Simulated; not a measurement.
**YbSe under changes of volume**

One of the cells (25.244 Å³/atom); the others are scaled copies at fixed shape and fractional positions:

```
Yb Se
1.0
     0.00000    2.93350    2.93350
     2.93350    0.00000    2.93350
     2.93350    2.93350    0.00000
Yb Se
1 1
Direct
  0.00000 0.00000 0.00000
  0.50000 0.50000 0.50000
```

```yaml
Program: an electronic-structure code
Functional: LDA
Potentials_or_basis: built-in PAW
Cutoff: "420 eV (not typed: the program's choice for these potentials)"
k_mesh: 8 × 8 × 8
Occupations: fermi-dirac, width 0.05 eV
Spin: collinear spin, ferromagnetic start
Starting_moments: "[1.0, 0.0] μB"
```

| volume (Å³/atom) | energy over the lowest point (meV/atom) | pressure (GPa) |
| --- | --- | --- |
| 23.729 | 0.00 | -3.0 |
| 24.234 | 11.18 | -4.0 |
| 24.739 | 25.45 | -5.0 |
| 25.244 | 42.46 | -5.8 |
| 25.749 | 61.88 | -6.5 |
| 26.254 | ? | ? |
| 26.759 | 106.89 | -7.7 |

Problem. What does the run at 26.254 Å³/atom give?

Solution. Energy over the lowest point 83.44 meV/atom; pressure -7.2 GPa.

Worked out: A Birch-Murnaghan fit of order 3 (a polynomial in V^(-2/3)) to the other rows has no minimum within the range. It gives 83.44 meV/atom at 26.254 Å³/atom, against the run's 83.44, and -dE/dV = -7.2 GPa, against -7.2.

Energies are extrapolated to zero smearing.

Caveats: without U or exact exchange the f levels are misplaced, which can shift volumes; the PAW data sets come from PBE, with cores solved anew for the run's functional, which leaves a small shift of forces and pressure; the starting moments weren't kept.

Timing: 7 timed runs behind this (LDA single point; inputs of 2 atoms) took 3.9 to 4.8 s of wall time each (median 4.3 s), on 2 threads of Intel Xeon Platinum 8375C (Ice Lake). Launch command: `dft run input.yaml --threads 2 --pin off --max-ram 5632MiB --backend cpu --events-out ev --progress --plain --runs-dir out`. The hosts were shared with other jobs. The program was a development build.
